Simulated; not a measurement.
## HgS: single point with PBE

The system is HgS.

```
CELL_PARAMETERS angstrom
0.00000 2.92585 2.92585
2.92585 0.00000 2.92585
2.92585 2.92585 0.00000
ATOMIC_POSITIONS crystal
Hg 0.00000 0.00000 0.00000
S 0.75000 0.75000 0.75000
```

Measurements of this composition are mostly on another form, of space group No. 152.

* Program: an electronic-structure code
* Task: single point
* Functional: PBE
* Potentials or basis: built-in PAW
* Cutoff: 420 eV (not typed: the program's choice for these potentials)
* k mesh: 8 × 8 × 8
* Occupations: gaussian, width 0.022 eV
* Spin: no spin polarisation

| Property | Result |
| --- | --- |
| Pressure | 4.3 GPa |
| Band gap on the k mesh | none (metal or under the smearing width) |

Levels at points of the mesh, in eV from the Fermi level:
```csv
k point,band 10,band 11,band 12,band 13,band 14,band 15,band 16,band 17
"(0.00, 0.00, 0.00)",-6.19,-0.45,-0.01,-0.01,-0.01,5.99,5.99,5.99
"(0.00, 0.00, -0.50)",-5.79,-5.52,-0.99,-0.99,1.60,6.74,6.74,6.92
"(0.00, -0.50, -0.50)",-5.76,-4.87,-2.34,-2.34,3.23,3.42,8.50,10.24
```

It took 2.5 s on 2 threads of Intel(R) Xeon(R) Processor @ 2.50GHz (Skylake/Cascade Lake), on a shared host, peak memory 0.35 GiB.

The run has no spin-orbit coupling, so splittings on Hg are missing.
